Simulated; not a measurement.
# Polymorphs of Nb₂O₅

All numbers below come from DFT r2SCAN, scalar-relativistic, plane waves, PAW. All cells share a 500 eV cutoff and Γ-centred k meshes spaced at most 0.3 Å⁻¹ (0.19 for metals, 2π included).

All energies are static (0 K, no zero-point motion). The comparison covers the computed candidates alone. No dispersion correction is applied, so the spacing between layers, chains or molecules is poorly fixed, and with it the volume and density (Nb2O5 P2_1/m). No run is spin-polarised.

```tsv
#	started from	space group	atoms	V (Å³/atom)	ΔE (meV/atom)	gap on mesh (eV)
1	database cell	C2/c (No. 15)	14	12.1	0	3.11
2	database cell	C2/m (No. 12)	7	14.0	9	2.74
3	database cell	P2_1/m (No. 11)	14	12.9	61	3.19
```

The lowest structure: Space group C2/c (No. 15), monoclinic, a = 12.797 Å, b = 4.893 Å, c = 5.578 Å, β = 104.6°. Nb is coordinated by 1 O at 1.80 Å, 2 O at 1.91–1.95 Å and 3 O at 2.07–2.22 Å; O on Wyckoff site f (4 atoms of the primitive cell) is coordinated by 1 Nb at 1.80 Å and 1 Nb at 2.07 Å; around O on Wyckoff site f (4 atoms of the primitive cell) lie 1 Nb at 1.95 Å and 2 Nb at 2.13–2.22 Å (next O at 2.64 Å); O on Wyckoff site e (2 atoms of the primitive cell) has 2 Nb at 1.91 Å. Its energy against the elements is -2.889 eV/atom. Energies over the elements count from the lowest elemental structures computed at the same level (O₂ as a molecule), with no empirical corrections.

Space group C2/c (No. 15). a = 12.797 Å, b = 4.893 Å, c = 5.578 Å, α = 90.00°, β = 104.55°, γ = 90.00°
```tsv
atom	site	symmetry	x	y	z
Nb	8f	1	0.1403	0.7578	0.2511
O	8f	1	0.3901	0.9454	0.0265
O	8f	1	0.2946	0.5699	0.3720
O	4e	2	0.0000	0.8942	0.2500
```

The second: Space group C2/m (No. 12), monoclinic, a = 12.895 Å, b = 3.824 Å, c = 3.983 Å, β = 90.7°. Around Nb lie 1 O at 1.77 Å, 3 O at 1.90–1.99 Å and 2 O at 2.20–2.21 Å; around O on Wyckoff site i (2 atoms of the primitive cell) lie 1 Nb at 1.77 Å; O on Wyckoff site a (1 atom of the primitive cell) is coordinated by 2 Nb at 1.90 Å; around O on Wyckoff site i (2 atoms of the primitive cell) lie 2 Nb at 1.99 Å and 1 Nb at 2.20 Å (next O at 2.55 Å).

Run times: 6 of the runs behind this took 11 s to 4.8 min of wall time each (median 3.3 min), on 1 to 4 threads of AMD EPYC 7R43 (Zen 3) or Arm Neoverse V2 (where recorded). Launch command of the longest: `dft run input.yaml --threads 1 --pin off --max-ram 3072MiB --backend cpu --events-out ev --progress --plain --runs-dir out`. Some hosts were shared, and the program was a development build.
